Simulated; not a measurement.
# Calculated gradients around a point defect for SbBr3 with Se replacing Br

Defect: Se replacing Br, cell charge -1, 32 atoms; a supercell of SbBr3 (space group P2_12_12_1) built from a computed structure from the Materials Project (it need not be an observed phase), with the ions relaxed around the defect (PBE).

```cif
data_structure
_symmetry_space_group_name_H-M 'P 1'
_symmetry_Int_Tables_number 1
_cell_length_a 8.8665
_cell_length_b 10.3097
_cell_length_c 12.8653
_cell_angle_alpha 90.000
_cell_angle_beta 90.000
_cell_angle_gamma 90.000
_cell_volume 1176.03
loop_
_atom_site_label
_atom_site_type_symbol
_atom_site_fract_x
_atom_site_fract_y
_atom_site_fract_z
_atom_site_occupancy
Sb1 Sb 0.07856 0.50319 0.44954 1
Sb2 Sb 0.57510 0.50339 0.46016 1
Sb3 Sb 0.32630 0.98928 0.53784 1
Sb4 Sb 0.82685 0.00390 0.53865 1
Sb5 Sb 0.41581 0.05788 0.99932 1
Sb6 Sb 0.91067 0.06482 0.98892 1
Sb7 Sb 0.19622 0.44492 0.02145 1
Sb8 Sb 0.64921 0.45768 0.01218 1
Br9 Br 0.24406 0.32020 0.37830 1
Br10 Br 0.72251 0.31684 0.37578 1
Br11 Br 0.98785 0.18188 0.62033 1
Br12 Br 0.47131 0.17680 0.62195 1
Br13 Br 0.42448 0.84287 0.09211 1
Br14 Br 0.91306 0.84774 0.09038 1
Br15 Br 0.65926 0.65620 0.89473 1
Br16 Br 0.17699 0.64502 0.90496 1
Se17 Se 0.42797 0.51114 0.14115 1
Br18 Br 0.99320 0.50783 0.16458 1
Br19 Br 0.22357 0.99893 0.85043 1
Br20 Br 0.69065 0.99930 0.85387 1
Br21 Br 0.96791 0.99521 0.36627 1
Br22 Br 0.46992 0.99552 0.36631 1
Br23 Br 0.19931 0.50585 0.62945 1
Br24 Br 0.72368 0.49951 0.62908 1
Br25 Br 0.47007 0.33681 0.87577 1
Br26 Br 0.92339 0.32508 0.88558 1
Br27 Br 0.19338 0.14664 0.12769 1
Br28 Br 0.71486 0.16257 0.12550 1
Br29 Br 0.97069 0.81921 0.62795 1
Br30 Br 0.48671 0.81264 0.62471 1
Br31 Br 0.23844 0.69065 0.37735 1
Br32 Br 0.72802 0.68049 0.36769 1
```

Sites (sets of like atoms) are named by element and the number of their first atom in this list.

The defect sits at fractional position (0.4280, 0.5111, 0.1412).

Method: Kohn–Sham DFT, PBE, plane waves and PAW, scalar-relativistic, 420 eV cutoff, Γ-centred 2×2×2 k-points, Fermi–Dirac smearing 0.01 eV, cell charge -1.

Conventions: |V_zz| ≥ |V_yy| ≥ |V_xx|, η = (V_xx − V_yy)/V_zz, C_Q = eQV_zz/h.

Moments used: Q(121Sb) = -543.0 mb; Q(79Br) = 308.7 mb. A dash for C_Q marks nuclei without such a moment.

**Question.** What gradients do the nuclei at and around the defect feel?

**Answer.** The run is not spin-polarised.

| site | atoms alike | distance (Å) | V_zz (10²¹ V/m²) | η | C_Q (MHz) |
| --- | --- | --- | --- | --- | --- |
| Se | 1 | 0.00 | -29.9 | 0.34 | – |
| Sb8 | 1 | 2.63 | 23.7 | 0.82 | -312 |
| Sb7 | 1 | 2.66 | -17.19 | 0.97 | 226 |
| Br13 | 1 | 3.48 | 46.6 | 0.06 | 348 |
| Br18 | 1 | 3.87 | 38.3 | 0.29 | 286 |
| Br25 | 1 | 3.88 | 33.7 | 0.14 | 252 |
| Br31 | 1 | 3.93 | 45.1 | 0.09 | 337 |
| Br9 | 1 | 3.98 | 45.4 | 0.13 | 339 |
| Br16 | 1 | 4.01 | 44.6 | 0.11 | 333 |
| Br15 | 1 | 4.06 | 45.5 | 0.09 | 339 |
| Br27 | 1 | 4.30 | 27.0 | 0.43 | 202 |
| Sb2 | 1 | 4.31 | -19.53 | 0.18 | 256 |
| Sb4 | 1 | 8.03 | -20.0 | 0.09 | 263 |
| Br29 | 1 | 8.11 | 45.3 | 0.02 | 338 |

The nearest sites are listed, then the nearest (where missing) and the farthest of each element: 14 of 32 sites, with |V_zz| up to 46.5 on the others.

In the pure host the sites of Br and Sb aren't cubic and carry a gradient already, which isn't given here, so their values aren't the defect's effect alone.

The impurity has 2 Sb at 2.63–2.66 Å, angle 99°. It stands 0.5 Å off the host's site.

The defect repeats with the cell of 32 atoms, so it feels its images. Sb4 and Br29 lie about as near to a second image as to the first, so V_zz and η there (zeros too) aren't those beside a lone defect. A uniform background compensates the cell's charge. Without spin–orbit coupling (the program notes it for Sb) the gradients can shift by some per cent, and by up to a factor of two, as the program warns. With these PAW files V_zz is typically within 2 to 3 % of all-electron values, but misses above 10 % occur on Sb. Where η is near 1 the sign of V_zz means little.

The relaxation (35 steps) took 19 min of wall time (74 min of CPU time) and 4.6 GiB at its peak, on 4 threads of Arm Neoverse V1 (aarch64; 8 cores open to the job, memory cap 8.0 GiB, no GPU), a shared host with a load of 0.3 a core.
